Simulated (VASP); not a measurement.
TaSe2:

```xyz
3
Lattice="3.5098 0.0000 0.0000 -1.7549 3.0396 0.0000 0.0000 0.0000 6.5996" Properties=species:S:1:pos:R:3 pbc="T T T"
Ta    0.0000    0.0000    0.0000
Se    1.7549    1.0132    4.9721
Se    0.0000    2.0264    1.6275
```

The cell is a database's computed one.

* Program: VASP 6.6.1
* Task: relaxation of cell and atoms
* Functional: LDA
* Potentials or basis: VASP PAW LDA potentials, release 64 (Ta_pv, Se)
* Cutoff: 600 eV
* k mesh: 12 × 12 × 6
* Occupations: methfessel-paxton, width 0.1 eV
* Spin: no spin polarisation

At the start: pressure -4.6 GPa; volume 23.47 Å³/atom.

Task: Where does the relaxation end?

Result: Over 26 steps the energy falls by 38.8 meV/atom and the volume is 20.47 Å³/atom (-12.8 %); space group P-3m1 (No. 164, to 0.05 Å).

Step by step:
| step | energy change (eV) | largest force (eV/Å) | pressure (GPa) | volume (Å³) |
| --- | --- | --- | --- | --- |
| 1 | 0.0000 | 0.1602 | -4.58 | 70.41 |
| 2 | 0.0384 | 1.4540 | 7.56 | 63.79 |
| 3 | -0.0465 | 0.4710 | 0.00 | 67.49 |
| 4 | -0.0676 | 0.2619 | -0.22 | 66.66 |
| 5 | -0.0719 | 0.0960 | -0.29 | 66.05 |
| 6 | -0.0719 | 0.1146 | -0.29 | 66.12 |
| 7 | -0.0767 | 0.1535 | 0.03 | 65.59 |
| 8 | -0.0880 | 0.2756 | 1.11 | 63.99 |
| 9 | -0.0900 | 0.5284 | 3.85 | 60.84 |
| 10 | -0.0928 | 0.4382 | 2.70 | 62.09 |
| 11 | -0.0936 | 0.4312 | 2.67 | 62.05 |
| 12 | -0.0958 | 0.4107 | 2.58 | 61.92 |
| 13 | -0.1000 | 0.3703 | 2.42 | 61.66 |
| 14 | -0.1064 | 0.2885 | 2.17 | 61.14 |
| 15 | -0.1110 | 0.1170 | 1.79 | 60.10 |
| 16 | -0.1132 | 0.0779 | 1.36 | 60.39 |
| 17 | -0.1159 | 0.0378 | 0.02 | 61.28 |
| 18 | -0.1159 | 0.0346 | 0.05 | 61.26 |
| 19 | -0.1160 | 0.0284 | 0.06 | 61.27 |
| 20 | -0.1163 | 0.0097 | 0.06 | 61.32 |
| 21 | -0.1164 | 0.0271 | 0.06 | 61.42 |
| 22 | -0.1164 | 0.0148 | 0.06 | 61.39 |
| 23 | -0.1164 | 0.0138 | 0.05 | 61.39 |
| 24 | -0.1164 | 0.0020 | 0.06 | 61.36 |
| 25 | -0.1164 | 0.0126 | 0.07 | 61.39 |
| 26 | -0.1164 | 0.0035 | -0.01 | 61.42 |

Final structure:
```
Ta Se
1.0
     3.40482    0.00000    0.00000
    -1.70241    2.94866    0.00000
     0.00000    0.00000    6.11725
Ta Se
1 2
Direct
  0.00000 0.00000 0.00000
  0.66667 0.33333 0.72893
  0.33333 0.66667 0.27107
```

Time and hardware: the LDA cell relaxation behind this (3 atoms in its input) took 8.9 min of wall time on one MPI rank of Intel Xeon 6975P-C (Granite Rapids). The command was `mpirun -np 1 vasp_std > vasp.out`. The host was shared, so the time is rough.
